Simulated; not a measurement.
Wanted: the native input for a run.

| Item | Value |
| --- | --- |
| Task | relaxation of cell and atoms |
| Functional | PBE |
| Potentials or basis | built-in PAW |
| Cutoff | 420 eV (not typed: the program's choice for these potentials) |
| k mesh | 8 × 8 × 5 |
| Occupations | fermi-dirac, width 0.05 eV |
| Spin | no spin polarisation |

Crystal: PtS.

```xyz
4
Lattice="3.4945 0.0000 0.0000 0.0000 3.4945 0.0000 0.0000 0.0000 6.1163" Properties=species:S:1:pos:R:3 pbc="T T T"
Pt    0.0000    1.7472    0.0000
Pt    1.7472    0.0000    3.0581
S     0.0000    0.0000    1.5291
S     0.0000    0.0000    4.5872
```

The cell comes from a database or a generator and needn't be the stable form of this composition.

The input as run:

input.yaml

```yaml
crystal:
  lattice:
    - [3.49446173, 0.0, 0.0]
    - [0.0, 3.49446173, 0.0]
    - [0.0, 0.0, 6.11629389]
  atoms:
    - { symbol: Pt, position: [0.0, 0.5, 0.0] }
    - { symbol: Pt, position: [0.5, 0.0, 0.5] }
    - { symbol: S, position: [0.0, 0.0, 0.25] }
    - { symbol: S, position: [0.0, 0.0, 0.75] }
hamiltonian:
  xc: pbe
  pseudopotentials: { kind: paw }
kpoints:
  mp_grid: { grid: [8, 8, 5] }
scf:
  occupations: { method: fermi_dirac, width: 0.05 }
output:
  forces: true
  stress: true
  eigenvalues: true
  write_density: true
  write_potential: true
  elf: true
  volumetric_format: npy
relax:
  f_tol: 0.01
  max_steps: 40
  cell: { stress_tol: 0.05 }
```

Potentials or basis: built-in PAW.

Run with:

```sh
$ dft run input.yaml --threads 2 --pin off --max-ram 5632MiB --backend cpu --events-out ev --progress --plain --runs-dir out
```

Results of the run:

| Quantity | Value |
| --- | --- |
| Relaxed volume | 19.06 Å³/atom |
| Relaxed cell | a = 3.532 Å, b = 3.532 Å, c = 6.112 Å, α = 90.00°, β = 90.00°, γ = 90.00° |
| Space group after relaxing (to 0.05 Å) | P4_2/mmc (No. 131) |
| Energy gained by relaxing | 3.1 meV/atom |
| Ionic steps | 4 |
| Pressure after relaxing | 0.0 GPa |
| Band gap on the k mesh | 0.42 eV, direct |

Caveat: odd divisions of the mesh miss points on the zone boundary, where band edges often lie, so the gap on the mesh can be too wide; the plane-wave basis is chosen anew once the cell has moved, so the energies of steps on either side of that aren't comparable; spin-orbit coupling is left out, which moves the levels of the heavy elements.

Run time: 9.5 s on 2 threads of Intel(R) Xeon(R) Platinum 8259CL CPU @ 2.50GHz (Skylake/Cascade Lake), on a shared host, peak memory 0.46 GiB.
